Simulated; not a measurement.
## CdS with Ba replacing Cd, one structure, two calculations

Cell: a supercell of CdS (wurtzite type, P6_3mc) built from a structure deposited in the COD, with the ions relaxed around the defect (PBE).

Space group P3m1 (No. 156); a = 8.3000, c = 13.4740 Å, γ = 120.00°.

```
site  Wyckoff  site symmetry       x       y       z
  Ba       1a            3m.  0.0000  0.0000  0.0308
 Cd2       1a            3m.  0.0000  0.0000  0.4827
 Cd3       3d            .m.  0.0091  0.5045  0.9916
 Cd4       3d            .m.  0.9900  0.4950  0.5024
 Cd9       3d            .m.  0.1759  0.8241  0.2590
Cd10       3d            .m.  0.1655  0.8345  0.7374
Cd15       1c            3m.  0.6667  0.3333  0.2414
Cd16       1c            3m.  0.6667  0.3333  0.7576
 S17       1a            3m.  0.0000  0.0000  0.2470
 S18       1a            3m.  0.0000  0.0000  0.6757
 S19       3d            .m.  0.0029  0.5015  0.1823
 S20       3d            .m.  0.9923  0.4962  0.6881
 S25       3d            .m.  0.1725  0.8275  0.4454
 S26       3d            .m.  0.1740  0.8260  0.9239
 S31       1c            3m.  0.6667  0.3333  0.4297
 S32       1c            3m.  0.6667  0.3333  0.9449
```

One atom of each set is listed.

First run. All values are calculated (DFT, PBE, plane waves and PAW, scalar-relativistic, 420 eV cutoff, Γ-centred 3×3×2 k-points, Fermi–Dirac smearing 0.01 eV), not measured.

```csv
site,V_zz (10²¹ V/m²),η
Ba,-12.10,0.00
Cd2,3.67,0.00
Cd3,4.81,0.10
Cd4,1.34,0.74
Cd9,-4.24,0.47
Cd10,2.92,0.32
Cd16,-1.41,0.00
S17,-10.74,0.00
S18,-1.41,0.00
S19,1.01,0.44
S20,-0.91,0.23
S25,-1.91,0.16
S26,-9.17,0.03
S31,0.90,0.00
```

Second run. The same atoms and settings, except that the functional is r2SCAN and the cutoff is 500 eV.

Question: Given the first result, estimate the second.

Answer: 

```csv
site,V_zz,η,change of V_zz
Ba,-12.75,0.00,-0.65
Cd2,4.12,0.00,+0.45
Cd3,5.11,0.10,+0.30
Cd4,1.44,0.73,+0.10
Cd9,-4.53,0.48,-0.29
Cd10,3.17,0.31,+0.25
Cd16,-1.45,0.00,-0.04
S17,-10.45,0.00,+0.29
S18,-1.34,0.00,+0.07
S19,0.86,0.72,-0.15
S20,-0.83,0.29,+0.08
S25,-1.98,0.12,-0.07
S26,-8.77,0.03,+0.40
S31,0.82,0.00,-0.08
```

The largest change of V_zz is on Ba, from -12.10 to -12.75. In per cent, |V_zz| changes by +5 on Ba, +3 to +12 on Cd, -14 to +4 on S (all sites that start above 0.5). Where |V_zz| stays above 0.1, η moves most on S19, from 0.44 to 0.72. The table leaves out 2 of the 16 sites, with |V_zz| up to 0.66; their tensors move by 0.04 at most along any direction. The statements above cover all sites.

The defect repeats with the cell of 32 atoms, so it feels its images: sites between two images don't show the values beside a lone defect, and zeros or small values of η there can come from the images' arrangement. Cd and S carry a gradient in the pure host already, so the values there aren't the defect's effect alone. The relaxation keeps the site symmetry 3m of the start, so the impurity can move only along its axis; a start off the site could end lower. Without spin–orbit coupling (the program notes it for Ba and Cd) the gradients can shift by some per cent, and by up to a factor of two, as the program warns.

Run times: of two timed runs behind this (inputs of 32 atoms), the shorter needed 90 s of wall time and the longer 3.9 min, on 4 threads of Arm Neoverse V2. Launch command: `dft run input.yaml --threads 4 --pin off --max-ram 8192MiB --backend cpu --events-out ev --progress --plain --runs-dir out`. The machines were shared, and the program was a development build.
